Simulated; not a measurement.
# HfPbO3: the cell at several levels of theory, part 2 of 2

Plane waves. The steps go on from the part before.

### Step 4. Relaxation with PBEsol

Start: the result of step 2.

input.yaml reads:

```yaml
crystal:
  lattice:
    - [4.1656064542, 0.0, 0.0]
    - [0.0, 4.1656064542, 0.0]
    - [0.0, 0.0, 4.1656064542]
  atoms:
    - { symbol: Hf, position: [0.5, 0.5, 0.5] }
    - { symbol: Pb, position: [0.0, 0.0, 0.0] }
    - { symbol: O, position: [0.0, 0.5, 0.5] }
    - { symbol: O, position: [0.5, 0.0, 0.5] }
    - { symbol: O, position: [0.5, 0.5, 0.0] }
kpoints:
  mp_grid: { grid: [6, 6, 6] }
hamiltonian:
  xc: pbesol
scf:
  occupations: { method: fermi_dirac, width: 0.02 }
relax:
  f_tol: 0.005
  cell: {}
```

Command:

```sh
dft run input.yaml --threads 4 --pin off --max-ram 6451MiB --backend cpu --events-out ev --progress --plain --runs-dir out
```

Standard output:

```text
Warning: RAYON_NUM_THREADS=4 ignored (pool sized by the plan → 4); use --threads N
Engine: dft, aarch64-unknown-linux-gnu
Pseudopotentials: kind: paw
Pseudopotential: Hf, paw, valence charge 26, recommended cutoff 420 eV (normal), Hf.paw
Pseudopotential: Pb, paw, valence charge 14, recommended cutoff 420 eV (normal), Pb.paw
Pseudopotential: O, paw, valence charge 6, recommended cutoff 420 eV (normal), O.paw
Functional definition: PBEsol
  exchange = pbesol_x
  correlation = pbesol_c
Crystal: 5 atoms, lattice volume = 72.283 Å³
Basis set: ecut = 420 eV, 1365 PW (Γ), exchange–correlation on 60×60×60 points (8 copies of the dense FFT grid, shifted against one another)
Bands: 35, of which v1, the nominal top of the filled ones, is band 29 counted from 1 (28 counted from 0)
Symmetry: 48 space group operations
Space group: Pm-3m (ITA 221), of the structure as read, at distance tolerance 4.2e-5 Å
k-points: 20 of 216
Non-local potential: Hf, projectors of the file, l = 0: 3, l = 1: 2, l = 2: 2, l = 3: 3
Non-local potential: Pb, projectors of the file, l = 0: 2, l = 1: 2, l = 2: 2, l = 3: 2
Non-local potential: O, projectors of the file, l = 0: 2, l = 1: 2, l = 2: 1
PAW form: soft (Blöchl's): semilocal exchange-correlation on the pseudo side does not see the compensation charge
PAW frozen core: Hf, regenerated for the run's functional, and the local potential with it (the file was generated under x = pbe(κ = 0.804, μ = 0.2195149727645171), c = pbe(β = 0.06672455060314922))
PAW frozen core: Pb, regenerated for the run's functional, and the local potential with it (the file was generated under x = pbe(κ = 0.804, μ = 0.2195149727645171), c = pbe(β = 0.06672455060314922))
PAW frozen core: O, regenerated for the run's functional, and the local potential with it (the file was generated under x = pbe(κ = 0.804, μ = 0.2195149727645171), c = pbe(β = 0.06672455060314922))
PAW one-centre angular grid: Hf, 590 points (default); XC on 64 Gauss nodes
PAW one-centre angular grid: Pb, 590 points (default); XC on 64 Gauss nodes
PAW one-centre angular grid: O, 110 points (default); XC on 64 Gauss nodes
Initial density: superposition of atomic densities (neutral atoms: chi_scale 0, normalization atom), corrected by the library's trained network
Initial wavefunctions: pseudopotential atomic-orbital guess
Functional: x = pbesol(κ = 0.804, μ = 0.12345679012345678), c = pbesol(β = 0.046)
SCF iter   1: F=—  HF=-29040.469709 eV  |F-HF|=—  |Δ(HF+E_count)|=         —  Δρ=1.75e-2  dr2=1.95e-1  ethr=1.77e-3  ⟨swp⟩=6.7  Hψ=2720  notcnv=0
preconditioner: auto → Resta (q_TF=auto, 2.630 Å⁻¹)  ε∞=5.0  [insulator: Δε(μ)=2.111 eV  Ē_g=16.296 eV  σ=0.020 eV  W_gap=1.00  n_scr=26 (ndim 8)  ℏωp=32.7 eV  f_vac=0.007  D(μ)=0.00/eV (n_scr^D=0)  ε∞_Penn≈5.0]
SCF iter   2: F=—  HF=-29040.429195 eV  |F-HF|=—  |Δ(HF+E_count)|=   4.05e-2  Δρ=5.65e-3  dr2=2.55e-2  ethr=3.36e-4  ⟨swp⟩=2.0  Hψ=987  notcnv=0  defer=29
SCF iter   3: F=—  HF=-29040.423605 eV  |F-HF|=—  |Δ(HF+E_count)|=   5.59e-3  Δρ=1.16e-3  dr2=7.59e-4  ethr=4.40e-5  ⟨swp⟩=2.1  Hψ=1198  notcnv=0  defer=29
SCF iter   4: F=—  HF=-29040.423443 eV  |F-HF|=—  |Δ(HF+E_count)|=   1.62e-4  Δρ=2.04e-4  dr2=1.63e-5  ethr=1.31e-6  ⟨swp⟩=2.0  Hψ=1192  notcnv=0  defer=29
SCF iter   5: F=—  HF=-29040.423465 eV  |F-HF|=—  |Δ(HF+E_count)|=   2.27e-5  Δρ=4.60e-5  dr2=1.85e-6  ethr=2.82e-8  ⟨swp⟩=2.0  Hψ=1253  notcnv=0  defer=29
SCF iter   6: F=—  HF=-29040.423462 eV  |F-HF|=—  |Δ(HF+E_count)|=   3.34e-6  Δρ=2.41e-5  dr2=4.44e-7  ethr=3.20e-9  ⟨swp⟩=2.0  Hψ=1243  notcnv=0  defer=29
SCF iter   7: F=-29040.423462 eV  HF=-29040.423462 eV  |F-HF|=1.32e-8  |Δ(HF+E_count)|=   1.48e-7  Δρ=4.72e-6  dr2=3.17e-8  ethr=1.72e-10  ⟨swp⟩=3.0  Hψ=2678  notcnv=0
SCF 1 converged in 7 iterations: F = -29040.423462 eV  dr2 = 3.17e-8
relax step   1: F+E_penalty+E_count = -29040.42346196 eV  Δ(F+E_penalty+E_count) = +0.000e0 eV  max|allowed force component| = 2.587e-29 eV/Å  Δτ_max = 0.0000 Å  P = -5.543 GPa  Ω = 72.283 Å³  (7 SCF iters, dr2 threshold 1.00e-7 eV, accepted)
Crystal: 5 atoms, lattice volume = 68.806 Å³
Basis set: ecut = 420 eV, 1357 PW (Γ), exchange–correlation on 60×60×60 points (8 copies of the dense FFT grid, shifted against one another)
Initial density: handed on by an earlier stage of this run
Initial wavefunctions: those handed on with the density
iter 1 solved again at ethr=7.05e-5 eV; its pass at ethr=3.10e-3 eV (dr2=4.09e-2 eV) is discarded
SCF iter   1: F=—  HF=-29040.482821 eV  |F-HF|=—  |Δ(HF+E_count)|=         —  Δρ=6.23e-3  dr2=4.06e-2  ethr=7.05e-5  ⟨swp⟩=1.8  Hψ=3861  notcnv=0
preconditioner: auto → Resta (q_TF=auto, 2.652 Å⁻¹)  ε∞=5.1  [insulator: Δε(μ)=2.466 eV  Ē_g=16.556 eV  σ=0.020 eV  W_gap=1.00  n_scr=18 (ndim 8)  ℏωp=33.5 eV  f_vac=0.001  D(μ)=0.00/eV (n_scr^D=0)  ε∞_Penn≈5.1]
SCF iter   2: F=—  HF=-29040.473003 eV  |F-HF|=—  |Δ(HF+E_count)|=   9.82e-3  Δρ=3.15e-3  dr2=1.38e-2  ethr=7.00e-5  ⟨swp⟩=3.0  Hψ=1235  notcnv=0
SCF iter   3: F=—  HF=-29040.468366 eV  |F-HF|=—  |Δ(HF+E_count)|=   4.64e-3  Δρ=9.41e-4  dr2=1.24e-3  ethr=2.38e-5  ⟨swp⟩=3.0  Hψ=1236  notcnv=0
SCF iter   4: F=—  HF=-29040.467132 eV  |F-HF|=—  |Δ(HF+E_count)|=   1.23e-3  Δρ=4.36e-4  dr2=1.89e-4  ethr=2.14e-6  ⟨swp⟩=2.0  Hψ=1396  notcnv=0  defer=2
SCF iter   5: F=—  HF=-29040.467156 eV  |F-HF|=—  |Δ(HF+E_count)|=   2.40e-5  Δρ=1.26e-4  dr2=1.58e-5  ethr=3.27e-7  ⟨swp⟩=2.0  Hψ=1217  notcnv=0  defer=2
SCF iter   6: F=—  HF=-29040.467147 eV  |F-HF|=—  |Δ(HF+E_count)|=   9.59e-6  Δρ=2.23e-5  dr2=4.46e-7  ethr=8.62e-10  ⟨swp⟩=3.6  Hψ=3111  notcnv=0
SCF iter   7: F=-29040.467147 eV  HF=-29040.467147 eV  |F-HF|=6.71e-8  |Δ(HF+E_count)|=   2.14e-7  Δρ=8.93e-6  dr2=6.98e-8  ethr=7.69e-10  ⟨swp⟩=4.0  Hψ=2485  notcnv=0
SCF 2 converged in 7 iterations: F = -29040.467147 eV  dr2 = 6.98e-8
relax step   2: F+E_penalty+E_count = -29040.46714675 eV  Δ(F+E_penalty+E_count) = -4.368e-2 eV  max|allowed force component| = 6.316e-29 eV/Å  Δτ_max = 0.0000 Å  P = +3.084 GPa  Ω = 68.806 Å³  energy of the carried Pulay correction = +1.310e-2 eV  (7 SCF iters, dr2 threshold 5.00e-7 eV, accepted)
Crystal: 5 atoms, lattice volume = 70.010 Å³
iter 1 solved again at ethr=1.03e-5 eV; its pass at ethr=3.10e-3 eV (dr2=5.99e-3 eV) is discarded
SCF iter   1: F=—  HF=-29040.475425 eV  |F-HF|=—  |Δ(HF+E_count)|=         —  Δρ=2.28e-3  dr2=5.52e-3  ethr=1.03e-5  ⟨swp⟩=2.1  Hψ=3636  notcnv=0
preconditioner: auto → Resta (q_TF=auto, 2.644 Å⁻¹)  ε∞=5.1  [insulator: Δε(μ)=2.340 eV  Ē_g=16.409 eV  σ=0.020 eV  W_gap=1.00  n_scr=26 (ndim 8)  ℏωp=33.2 eV  f_vac=0.004  D(μ)=0.00/eV (n_scr^D=0)  ε∞_Penn≈5.1]
SCF iter   2: F=—  HF=-29040.474125 eV  |F-HF|=—  |Δ(HF+E_count)|=   1.30e-3  Δρ=1.14e-3  dr2=1.85e-3  ethr=9.51e-6  ⟨swp⟩=2.7  Hψ=1095  notcnv=0
SCF iter   3: F=—  HF=-29040.473546 eV  |F-HF|=—  |Δ(HF+E_count)|=   5.79e-4  Δρ=3.79e-4  dr2=1.95e-4  ethr=3.19e-6  ⟨swp⟩=2.0  Hψ=1044  notcnv=0
SCF iter   4: F=—  HF=-29040.473341 eV  |F-HF|=—  |Δ(HF+E_count)|=   2.05e-4  Δρ=1.57e-4  dr2=2.71e-5  ethr=3.36e-7  ⟨swp⟩=2.0  Hψ=1254  notcnv=0
SCF iter   5: F=—  HF=-29040.473377 eV  |F-HF|=—  |Δ(HF+E_count)|=   3.56e-5  Δρ=4.88e-5  dr2=2.30e-6  ethr=4.68e-8  ⟨swp⟩=2.1  Hψ=1235  notcnv=0
SCF iter   6: F=-29040.473376 eV  HF=-29040.473376 eV  |F-HF|=1.37e-8  |Δ(HF+E_count)|=   1.15e-6  Δρ=8.67e-6  dr2=6.00e-8  ethr=8.62e-10  ⟨swp⟩=4.8  Hψ=2558  notcnv=0
SCF 3 converged in 6 iterations: F = -29040.473376 eV  dr2 = 6.00e-8
relax step   3: F+E_penalty+E_count = -29040.47337568 eV  Δ(F+E_penalty+E_count) = -6.229e-3 eV  max|allowed force component| = 6.942e-29 eV/Å  Δτ_max = 0.0000 Å  P = -0.151 GPa  Ω = 70.010 Å³  energy of the carried Pulay correction = +8.492e-3 eV  (6 SCF iters, dr2 threshold 5.00e-7 eV, accepted)
Crystal: 5 atoms, lattice volume = 69.953 Å³
iter 1 solved again at ethr=2.41e-8 eV; its pass at ethr=3.10e-3 eV (dr2=1.40e-5 eV) is discarded
SCF iter   1: F=—  HF=-29040.473589 eV  |F-HF|=—  |Δ(HF+E_count)|=         —  Δρ=1.06e-4  dr2=1.14e-5  ethr=2.41e-8  ⟨swp⟩=2.8  Hψ=3642  notcnv=0
preconditioner: auto → Resta (q_TF=auto, 2.644 Å⁻¹)  ε∞=5.1  [insulator: Δε(μ)=2.375 eV  Ē_g=16.436 eV  σ=0.020 eV  W_gap=1.00  n_scr=26 (ndim 8)  ℏωp=33.2 eV  f_vac=0.004  D(μ)=0.00/eV (n_scr^D=0)  ε∞_Penn≈5.1]
SCF iter   2: F=—  HF=-29040.473622 eV  |F-HF|=—  |Δ(HF+E_count)|=   3.39e-5  Δρ=5.37e-5  dr2=3.63e-6  ethr=1.97e-8  ⟨swp⟩=3.0  Hψ=1369  notcnv=0
SCF iter   3: F=—  HF=-29040.473621 eV  |F-HF|=—  |Δ(HF+E_count)|=   1.17e-6  Δρ=1.66e-5  dr2=4.22e-7  ethr=6.27e-9  ⟨swp⟩=2.0  Hψ=1033  notcnv=0
iter 4 did not close the SCF: its close was put off for the readings that it lacked (scf_convergence_deferred on its scf_iter line)
SCF iter   4: F=-29040.473621 eV  HF=-29040.473621 eV  |F-HF|=1.97e-8  |Δ(HF+E_count)|=   3.40e-7  Δρ=7.51e-6  dr2=4.75e-8  ethr=7.27e-10  ⟨swp⟩=2.0  Hψ=1255  notcnv=0
iter 5 did not close the SCF: its close was put off for the readings that it lacked (scf_convergence_deferred on its scf_iter line)
SCF iter   5: F=-29040.473621 eV  HF=-29040.473621 eV  |F-HF|=4.61e-9  |Δ(HF+E_count)|=   3.29e-9  Δρ=1.84e-6  dr2=3.31e-9  ethr=8.19e-11  ⟨swp⟩=2.0  Hψ=1206  notcnv=0
SCF iter   6: F=-29040.473621 eV  HF=-29040.473621 eV  |F-HF|=1.09e-10  |Δ(HF+E_count)|=   2.12e-9  Δρ=3.89e-7  dr2=1.42e-10  ethr=5.70e-12  ⟨swp⟩=2.0  Hψ=2288  notcnv=0
SCF 4 converged in 6 iterations: F = -29040.473621 eV  dr2 = 1.42e-10
relax step   4: F+E_penalty+E_count = -29040.47362093 eV  Δ(F+E_penalty+E_count) = -2.453e-4 eV  max|allowed force component| = 2.613e-29 eV/Å  Δτ_max = 0.0000 Å  P = -0.003 GPa  Ω = 69.953 Å³  energy of the carried Pulay correction = +8.709e-3 eV  (6 SCF iters, dr2 threshold 5.74e-8 eV, accepted)
Initial wavefunctions: pseudopotential atomic-orbital guess (no wavefunctions were taken with the density)
iter 1 solved again at ethr=9.76e-8 eV; its pass at ethr=3.10e-3 eV (dr2=5.66e-5 eV) is discarded
SCF iter   1: F=—  HF=-29040.466794 eV  |F-HF|=—  |Δ(HF+E_count)|=         —  Δρ=2.35e-4  dr2=5.69e-6  ethr=9.76e-8  ⟨swp⟩=3.3  Hψ=4701  notcnv=0
preconditioner: auto → Resta (q_TF=auto, 2.644 Å⁻¹)  ε∞=5.1  [insulator: Δε(μ)=2.373 eV  Ē_g=16.435 eV  σ=0.020 eV  W_gap=1.00  n_scr=26 (ndim 8)  ℏωp=33.2 eV  f_vac=0.004  D(μ)=0.00/eV (n_scr^D=0)  ε∞_Penn≈5.1]
SCF iter   2: F=—  HF=-29040.466828 eV  |F-HF|=—  |Δ(HF+E_count)|=   3.42e-5  Δρ=1.13e-4  dr2=1.24e-6  ethr=9.81e-9  ⟨swp⟩=2.0  Hψ=1269  notcnv=0
SCF iter   3: F=—  HF=-29040.466827 eV  |F-HF|=—  |Δ(HF+E_count)|=   8.81e-7  Δρ=3.35e-5  dr2=1.30e-7  ethr=2.14e-9  ⟨swp⟩=2.0  Hψ=1236  notcnv=0
SCF iter   4: F=—  HF=-29040.466827 eV  |F-HF|=—  |Δ(HF+E_count)|=   9.17e-8  Δρ=8.18e-6  dr2=1.55e-8  ethr=2.24e-10  ⟨swp⟩=2.0  Hψ=1255  notcnv=0
SCF iter   5: F=—  HF=-29040.466827 eV  |F-HF|=—  |Δ(HF+E_count)|=   4.01e-9  Δρ=1.16e-6  dr2=2.05e-10  ethr=2.68e-11  ⟨swp⟩=2.0  Hψ=1266  notcnv=0
SCF iter   6: F=—  HF=-29040.466827 eV  |F-HF|=—  |Δ(HF+E_count)|=  3.53e-10  Δρ=1.96e-7  dr2=9.04e-12  ethr=1.00e-12  ⟨swp⟩=4.8  Hψ=2610  notcnv=0
SCF iter   7: F=-29040.466827 eV  HF=-29040.466827 eV  |F-HF|=0.00e0  |Δ(HF+E_count)|=  1.82e-11  Δρ=2.70e-8  dr2=7.16e-13  ethr=1.00e-12  ⟨swp⟩=4.0  Hψ=2091  notcnv=0
SCF 5 converged in 7 iterations: F = -29040.466827 eV  dr2 = 7.16e-13
relax step   5: F+E_penalty+E_count = -29040.46682732 eV  Δ(F+E_penalty+E_count) = +6.794e-3 eV  max|allowed force component| = 1.320e-29 eV/Å  Δτ_max = 0.0000 Å  P = -0.194 GPa  Ω = 69.953 Å³  stress off target by 1.94e-1 GPa  SCF on the basis re-selected at this cell (its energy is not comparable with the rows above)  (7 SCF iters)
basis re-selected at this cell: Δ(F+E_penalty+E_count) = +6.794e-3 eV, ΔP = -0.190 GPa vs the last step (what re-selecting the basis moved, of the pressure what is left beyond the Pulay correction that the steps carried, after the strain that the cell walked since its last selection, with what the two solves' SCF thresholds leave and, on support functions, any second-order correction that the steps lacked; it is no measure of the basis error at this ecutwfc). This SCF's stress stands 1.94e-1 GPa from its target on what of the cell is left free (relax.cell.stress_tol is 5.00e-2 GPa) and its largest allowed force component is 1.32e-29 eV/Å (relax.f_tol is 5.00e-3 eV/Å): not within both, so this SCF does not close the relaxation
Crystal: 5 atoms, lattice volume = 69.878 Å³
iter 1 solved again at ethr=4.24e-8 eV; its pass at ethr=3.10e-3 eV (dr2=2.46e-5 eV) is discarded
SCF iter   1: F=—  HF=-29040.467122 eV  |F-HF|=—  |Δ(HF+E_count)|=         —  Δρ=1.38e-4  dr2=2.04e-5  ethr=4.24e-8  ⟨swp⟩=2.7  Hψ=3654  notcnv=0
preconditioner: auto → Resta (q_TF=auto, 2.645 Å⁻¹)  ε∞=5.1  [insulator: Δε(μ)=2.376 eV  Ē_g=16.440 eV  σ=0.020 eV  W_gap=1.00  n_scr=26 (ndim 8)  ℏωp=33.2 eV  f_vac=0.004  D(μ)=0.00/eV (n_scr^D=0)  ε∞_Penn≈5.1]
SCF iter   2: F=—  HF=-29040.467149 eV  |F-HF|=—  |Δ(HF+E_count)|=   2.73e-5  Δρ=6.96e-5  dr2=6.89e-6  ethr=3.51e-8  ⟨swp⟩=2.5  Hψ=1139  notcnv=0
SCF iter   3: F=—  HF=-29040.467147 eV  |F-HF|=—  |Δ(HF+E_count)|=   2.42e-6  Δρ=1.92e-5  dr2=5.65e-7  ethr=1.19e-8  ⟨swp⟩=2.0  Hψ=1036  notcnv=0
iter 4 did not close the SCF: its close was put off for the readings that it lacked (scf_convergence_deferred on its scf_iter line)
SCF iter   4: F=-29040.467146 eV  HF=-29040.467147 eV  |F-HF|=4.64e-8  |Δ(HF+E_count)|=   4.93e-7  Δρ=9.52e-6  dr2=9.21e-8  ethr=9.74e-10  ⟨swp⟩=2.0  Hψ=1252  notcnv=0
iter 5 did not close the SCF: its close was put off for the readings that it lacked (scf_convergence_deferred on its scf_iter line)
SCF iter   5: F=-29040.467147 eV  HF=-29040.467147 eV  |F-HF|=9.81e-9  |Δ(HF+E_count)|=   7.45e-9  Δρ=3.07e-6  dr2=8.68e-9  ethr=1.59e-10  ⟨swp⟩=2.1  Hψ=1061  notcnv=0
SCF iter   6: F=-29040.467147 eV  HF=-29040.467147 eV  |F-HF|=8.73e-11  |Δ(HF+E_count)|=   4.17e-9  Δρ=5.11e-7  dr2=2.47e-10  ethr=1.50e-11  ⟨swp⟩=2.0  Hψ=2232  notcnv=0
SCF 6 converged in 6 iterations: F = -29040.467147 eV  dr2 = 2.47e-10
relax step   6: F+E_penalty+E_count = -29040.46714652 eV  Δ(F+E_penalty+E_count) = -3.192e-4 eV  max|allowed force component| = 9.940e-30 eV/Å  Δτ_max = 0.0000 Å  P = -0.002 GPa  Ω = 69.878 Å³  energy of the carried Pulay correction = +2.735e-4 eV  (6 SCF iters, dr2 threshold 9.38e-8 eV, accepted)
iter 1 solved again at ethr=1.06e-7 eV; its pass at ethr=3.10e-3 eV (dr2=6.15e-5 eV) is discarded
SCF iter   1: F=—  HF=-29040.466490 eV  |F-HF|=—  |Δ(HF+E_count)|=         —  Δρ=2.24e-5  dr2=5.38e-8  ethr=1.06e-7  ⟨swp⟩=3.3  Hψ=4697  notcnv=0
preconditioner: auto → Resta (q_TF=auto, 2.645 Å⁻¹)  ε∞=5.1  [insulator: Δε(μ)=2.374 eV  Ē_g=16.438 eV  σ=0.020 eV  W_gap=1.00  n_scr=26 (ndim 8)  ℏωp=33.2 eV  f_vac=0.004  D(μ)=0.00/eV (n_scr^D=0)  ε∞_Penn≈5.1]
SCF iter   2: F=—  HF=-29040.466524 eV  |F-HF|=—  |Δ(HF+E_count)|=   3.37e-5  Δρ=9.37e-6  dr2=8.78e-9  ethr=9.27e-11  ⟨swp⟩=3.0  Hψ=1610  notcnv=0
SCF iter   3: F=—  HF=-29040.466524 eV  |F-HF|=—  |Δ(HF+E_count)|=   9.87e-9  Δρ=2.61e-6  dr2=1.19e-9  ethr=1.51e-11  ⟨swp⟩=2.0  Hψ=1098  notcnv=0
SCF iter   4: F=—  HF=-29040.466524 eV  |F-HF|=—  |Δ(HF+E_count)|=  7.20e-10  Δρ=9.20e-7  dr2=1.48e-10  ethr=2.05e-12  ⟨swp⟩=2.0  Hψ=1254  notcnv=0
iter 5 did not close the SCF: its close was put off for the readings that it lacked (scf_convergence_deferred on its scf_iter line)
SCF iter   5: F=-29040.466524 eV  HF=-29040.466524 eV  |F-HF|=3.64e-12  |Δ(HF+E_count)|=  1.06e-10  Δρ=1.65e-7  dr2=9.14e-12  ethr=1.00e-12  ⟨swp⟩=2.0  Hψ=1080  notcnv=0
SCF iter   6: F=-29040.466524 eV  HF=-29040.466524 eV  |F-HF|=0.00e0  |Δ(HF+E_count)|=  1.09e-11  Δρ=4.83e-8  dr2=1.58e-12  ethr=1.00e-12  ⟨swp⟩=3.0  Hψ=2231  notcnv=0
SCF 7 converged in 6 iterations: F = -29040.466524 eV  dr2 = 1.58e-12
relax step   7: F+E_penalty+E_count = -29040.46652372 eV  Δ(F+E_penalty+E_count) = +6.228e-4 eV  max|allowed force component| = 1.499e-29 eV/Å  Δτ_max = 0.0000 Å  P = -0.007 GPa  Ω = 69.878 Å³  stress off target by 6.53e-3 GPa  SCF on the basis re-selected at this cell (its energy is not comparable with the rows above)  (6 SCF iters)
basis re-selected at this cell: Δ(F+E_penalty+E_count) = +6.228e-4 eV, ΔP = -0.005 GPa vs the last step (what re-selecting the basis moved, of the pressure what is left beyond the Pulay correction that the steps carried, after the strain that the cell walked since its last selection, with what the two solves' SCF thresholds leave and, on support functions, any second-order correction that the steps lacked; it is no measure of the basis error at this ecutwfc). This SCF's stress stands 6.53e-3 GPa from its target on what of the cell is left free (relax.cell.stress_tol is 5.00e-2 GPa) and its largest allowed force component is 1.50e-29 eV/Å (relax.f_tol is 5.00e-3 eV/Å): within both
SCF converged after 6 iterations
Free energy (F): -29040.466524 eV
Harris-Foulkes:  -29040.466524 eV  (|F-HF|=0.00e0)
Internal energy: -29040.466524 eV  (E = F + TS)
E sigma→0 (E₀):  -29040.466524 eV
Fermi energy:    12.693600 eV
--- Per-component energies (eV) ---
  E_band       = -58.757269
  E_kinetic    = 1231.212746
  E_local      = -8166.140203  (includes V_loc(G=0)·N_el)
  E_nonlocal   = -739.254312
  E_hartree    = 3656.105276
  E_xc         = -736.092311
  E_vxc        = -679.938900  (∫ρ·V_xc dr)
  E_paw        = -17516.718639  (= ΣΔE_a)
  E_vpaw       = 983.145434  (= ΣTr[D̂ρ^β])
  E_aug_tail   = 0.007468  (compensation charges beyond the density's cutoff)
  E_ewald      = -6771.005621
  E_core_change = 1.419072  (= ΣΔE_core)
  E_smearing   = -0.000000  (= −TS)
  E_closure    = -0.000000  (closes the sum)
  Σ components = -29040.466524   (vs F -29040.466524, Δ=0.00e0)
--- Forces (eV/Å), atoms counted from 1 ---
  atom   1  Hf     0.00000000     0.00000000     0.00000000
  atom   2  Pb    -0.00000000    -0.00000000     0.00000000
  atom   3  O     -0.00000000     0.00000000    -0.00000000
  atom   4  O     -0.00000000    -0.00000000     0.00000000
  atom   5  O     -0.00000000     0.00000000    -0.00000000
  max |Σ_I F_I| component: 9.20e-30 eV/Å
--- Stress (GPa, compression-positive) ---
       -0.006530       0.000000      -0.000000
        0.000000      -0.006530       0.000000
       -0.000000       0.000000      -0.006530
  P = ⅓ Tr σ = -0.0065 GPa (-0.065 kbar)
--- Relaxed structure (5 steps of the walk, 5 accepted, 2 SCFs on fresh bases) ---
  F+E_penalty+E_count = -29040.46652372 eV   max|allowed force component| = 1.499e-29 eV/Å   (the final SCF, on the basis selected at the relaxed cell)
  cell:  # Å, volume = 69.8779 Å³
    - [4.118887523635454, -1.0432120532097526e-33, 6.419766481290789e-35]
    - [-1.0432120532097526e-33, 4.118887523635454, -9.62964972193618e-35]
    - [-6.419766481290789e-35, -1.2839532962581572e-34, 4.118887523635454]
  atoms:
    - { symbol: Hf, position: [0.5, 0.5, 0.5] }
    - { symbol: Pb, position: [-7.705680495012328e-36, 7.151834709784262e-36, -3.4675562231053914e-36] }
    - { symbol: O, position: [3.8528402477005035e-36, 0.5, 0.5] }
    - { symbol: O, position: [0.5, -6.333106157244328e-36, 0.5] }
    - { symbol: O, position: [0.5, 0.5, 8.668890557684647e-37] }
```

Run time: 6.5 s. Hardware: 4 threads of Arm Neoverse V1, shared host; peak memory 0.43 GiB.

Step by step:

| step | energy change (meV/atom) | largest force (eV/Å) | pressure (GPa) | volume (Å³/atom) |
| --- | --- | --- | --- | --- |
| 1 | 0.0 | 0.0000 | -5.54 | 14.457 |
| 2 | -8.7 | 0.0000 | 3.08 | 13.761 |
| 3 | -10.0 | 0.0000 | -0.15 | 14.002 |
| 4 | -10.0 | 0.0000 | 0.00 | 13.991 |
| 5 | -8.7 | 0.0000 | -0.19 | 13.991 |
| 6 | -8.7 | 0.0000 | 0.00 | 13.976 |
| 7 | -8.6 | 0.0000 | -0.01 | 13.976 |

Steps 5, 7 solve the same cell on a plane-wave basis chosen anew, so the energy can jump there without a move.

The table lists every geometry solved, with passes on a fresh basis, whose energies don't compare exactly with the rows above.

```
                       before   after   change
                a (Å)   4.166   4.119  -1.12 %
     volume (Å³/atom)  14.457  13.976  -3.33 %
shortest distance (Å)   2.083   2.059  -1.12 %
          space group   Pm-3m   Pm-3m     same
```

### Step 5. All levels compared

The summary covers parts 1 to 2.

| level | a (Å) | volume (Å³/atom) | space group | SCF geometries |
| --- | --- | --- | --- | --- |
| PBE | 4.166 | 14.457 | Pm-3m | 4 |
| r2SCAN | 4.132 | 14.109 | Pm-3m | 5 |
| PBEsol | 4.119 | 13.976 | Pm-3m | 7 |

In words: From the start to the first minimum the volume moved by +0.7 %. The volume runs from PBEsol (least) to PBE (most), a spread of 3.4 %, or 1.1 % in length if all axes shared it alike.
